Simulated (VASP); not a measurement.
A run of VASP 6.6.1:

Contents of INCAR:

```
SYSTEM = BP
ALGO = Fast
EDIFF = 1E-7
ENCUT = 520
ISIF = 2
ISMEAR = 0
LASPH = .TRUE.
LCHARG = .FALSE.
LREAL = .FALSE.
LWAVE = .FALSE.
NBANDS = 16
NELM = 100
PREC = Accurate
SIGMA = 0.05
```

KPOINTS

```
k-points
0
G
  12 12 6
  0 0 0
```

The input POSCAR:

```
BP
1.0
    3.1883156361      0.0000000000      0.0239123673
   -1.5941578181      2.7611623362     -0.0119561836
    0.0396755515      0.0000000000      5.2900735300
B P
2 2
Direct
    0.6666666667      0.3333333333      0.5004073400
    0.3333333333      0.6666666667      0.0004073400
    0.6666666667      0.3333333333      0.8745926600
    0.3333333333      0.6666666667      0.3745926600
```

Potentials or basis: VASP PAW LDA potentials, release 64 (B, P).

Run with:

```bash
$ cat potpaw_LDA.64/B/POTCAR potpaw_LDA.64/P/POTCAR > POTCAR
$ mpirun -np 1 vasp_std > vasp.out
```

Hardware: 1 thread of AMD EPYC 7R13 Processor (Zen 3), on a shared host.

Task: Estimate the wall time of this run.

Result: It took 2.8 min on 1 thread of AMD EPYC 7R13 Processor (Zen 3) (shared host), peak memory 0.22 GiB. Counts: scf iterations 16, k points 242.
